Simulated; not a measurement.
## ScPt: pressure and energy less free atoms against volume scale

Periodic Kohn-Sham DFT of a crystal at fixed atoms, scaled to volume_scale times the given cell; pressure positive in compression, energy less spherical unpolarised free atoms, largest_vzz the field gradient of largest size among the nuclei. The results are calculated, by an electronic-structure code.

The cell before it is scaled or strained (space group Pm-3m, No. 221):
```
cell vectors (Å)
   3.2700     0.0000     0.0000
   0.0000     3.2700     0.0000
   0.0000     0.0000     3.2700
atoms (fractions of the cell vectors)
Sc  0.50000  0.50000  0.50000
Pt  0.00000  0.00000  0.00000
```

Settings of every row: method all-electron LAPW; functional PBE; relativity scalar; k mesh 10x10x10; filling fermi-dirac; smearing width 0.05 eV; basis error target 0.25 meV/atom; nucleus gaussian.

Atom start moment: 0 on all atoms.

Limits: no spin-orbit coupling on heavy atoms.

```csv
row,volume scale,V (Å³/atom),pressure (GPa),energy less free atoms (eV/atom)
1,0.95,16.609,13.61,-6.4878
2,0.975,17.046,?,?
3,1,17.483,4.694,-6.5367
4,1.025,17.92,1.021,-6.5444
5,1.05,18.357,-2.205,-6.5426
```

Question: what pressure and energy less free atoms should row 2 give?

Worked fit of pressure. Take u = (V_r/V)^(2/3) − 1 with V_r = 17.702 Å³ an atom, which is twice the finite (Eulerian) strain; such expansions in the strain, on which the Birch-Murnaghan equation of state is built, carry the rest volume and the bulk modulus. The shown rows have u = 0.0434, 0.00833, -0.00813, -0.02393. Least squares give pressure = 2.7944 + 223.216 × u + 598.8 × u² GPa; a straight line predicts inner rows, each left out in turn, worse (root mean square 0.41 against 0.0037 GPa). The rows lie off it by 0.000, -0.001, 0.002, -0.001. The pressure vanishes at u = -0.0130, or V = 18.05 Å³ an atom, and there the bulk modulus at fixed shape and fractions is B = −V dP/dV = (2/3)(1 + u) dP/du = 137 GPa. The withheld row has u = 0.02549, so the fit gives 2.7944 + 223.216 × (0.02549) + 598.8 × (0.02549)² = 8.873 GPa.

The calculation gave 8.869 GPa. The fit lies 0.004 GPa (0.025 % of the column's range) above it; its largest miss of a shown row is 0.002 GPa.

Worked fit of energy less free atoms. Take u = (V_r/V)^(2/3) − 1 with V_r = 17.702 Å³ an atom, which is twice the finite (Eulerian) strain; such expansions in the strain, on which the Birch-Murnaghan equation of state is built, carry the rest volume and the bulk modulus. The shown rows have u = 0.0434, 0.00833, -0.00813, -0.02393. Least squares give energy less free atoms = −6.54181 + 0.4636 × u + 17.996 × u² eV/atom; a straight line predicts inner rows, each left out in turn, worse (root mean square 0.012 against 1.2e-05 eV/atom). All shown rows lie on it to the printed digit. Its lowest point lies at u = -0.0129, or V = 18.05 Å³ an atom, and the curvature there gives the bulk modulus at fixed shape and fractions, B = (4/9)(1 + u)² E″(u)/V = 138 GPa. The withheld row has u = 0.02549, so the fit gives −6.54181 + 0.4636 × (0.02549) + 17.996 × (0.02549)² = -6.5183 eV/atom.

The calculation gave -6.5183 eV/atom. The fit meets it to the printed digit.

Cost: 5 timed runs behind this (inputs of 2 atoms) needed 26 to 39 s of wall time each (median 27 s), on one thread (processor not recorded). The program was a development build.
